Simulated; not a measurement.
**Levels of theory for NaMgF3 (Pm-3m)**

All numbers come from a plane-wave code. No spin polarisation and no zero-point or thermal motion.

A 5-atom cell of NaMgF3 (Pm-3m) from a materials database, relaxed with r2SCAN. The symmetry is Pm-3m (No. 221, cubic); conventional cell a = 3.887 Å, 11.74 Å³ an atom. Around Na lie 12 F at 2.75 Å; around Mg lie 6 F at 1.94 Å; around F lie 2 Mg at 1.94 Å and 4 Na at 2.75 Å.

```cif
data_structure
_symmetry_space_group_name_H-M 'Pm-3m'
_symmetry_Int_Tables_number 221
_cell_length_a 3.8869
_cell_length_b 3.8869
_cell_length_c 3.8869
_cell_angle_alpha 90.000
_cell_angle_beta 90.000
_cell_angle_gamma 90.000
_cell_volume 58.72
loop_
_atom_site_label
_atom_site_type_symbol
_atom_site_symmetry_multiplicity
_atom_site_Wyckoff_symbol
_atom_site_fract_x
_atom_site_fract_y
_atom_site_fract_z
_atom_site_occupancy
Na1 Na 1 a 0.00000 0.00000 0.00000 1
Mg1 Mg 1 b 0.50000 0.50000 0.50000 1
F1 F 3 c 0.50000 0.50000 0.00000 1
```

Relaxed lattice by functional, symmetry kept:
```
functional  k mesh  a (Å)  volume (Å³/atom)
       PBE   6×6×6  3.955             12.37
    r2SCAN   6×6×6  3.887             11.74
    PBEsol   6×6×6  3.907             11.93
       LDA   6×6×6  3.831             11.24
```

On this one geometry the levels give:

| level | k mesh | gap (eV) | kind | edges | least direct gap (eV) |
| --- | --- | --- | --- | --- | --- |
| LDA | 6×6×6 | 5.86 | indirect | R → Γ | 6.32 |
| PBE | 6×6×6 | 6.17 | indirect | R → Γ | 6.62 |
| r2SCAN | 6×6×6 | 7.07 | indirect | R → Γ | 7.52 |
| HSE06 | 4×4×4 | 8.35 | indirect | R → Γ | 8.81 |
| DDH-PBE0 | 4×4×4 | 12.34 | indirect | R → Γ | 12.79 |
| PBE0 | 4×4×4 | 9.12 | indirect | R → Γ | 9.57 |
| Hartree-Fock | 4×4×4 | 18.29 | indirect | R → Γ | 18.74 |

PBE: smearing of 0.02 eV; the others have fixed occupations.
Wave cutoffs: 420 eV, 500 eV (r2SCAN).

With HSE06 the valence top lies at R and the conduction bottom at Γ, 8.35 eV higher; the smallest vertical gap, at Γ, is 8.81 eV.

r2SCAN covers 41 % of the step from PBE to HSE06. Among these functionals the gap stays indirect.

On the PBEsol cell (a = 3.907 Å), with PBEsol: One optical level at Γ is imaginary (50i cm⁻¹, printed negative): the cell isn't a minimum and would distort. The clamped-ion dielectric constant comes out as 1.96 in all directions. Born charges, averaged over directions: Na +1.14, Mg +1.92, F -1.02 e.

The meshes of the hybrids are coarse, so their gaps aren't converged to the digits shown.

Timing: 13 timed runs behind this took 1.4 to 90 s of wall time each (median 6.5 s), on 2 threads of AMD EPYC 7R13 (Zen 3), plus one NVIDIA H100 GPU for 4 of the runs. Of these: LDA single point (5 atoms), 1.4 s on 2 threads; r2SCAN single point (5 atoms), 2.6 s on 2 threads; LDA relaxation (5 atoms), 5.5 s on 2 threads; PBEsol relaxation (5 atoms), 5.7 s on 2 threads; PBEsol phonon run, 31 s on 2 threads; HSE06 single point (5 atoms), 71 s on one NVIDIA H100 GPU, with 2 threads. The times give a sense of scale, and aren't a controlled comparison. The hosts were shared, so the times are rough. The program was a development build.
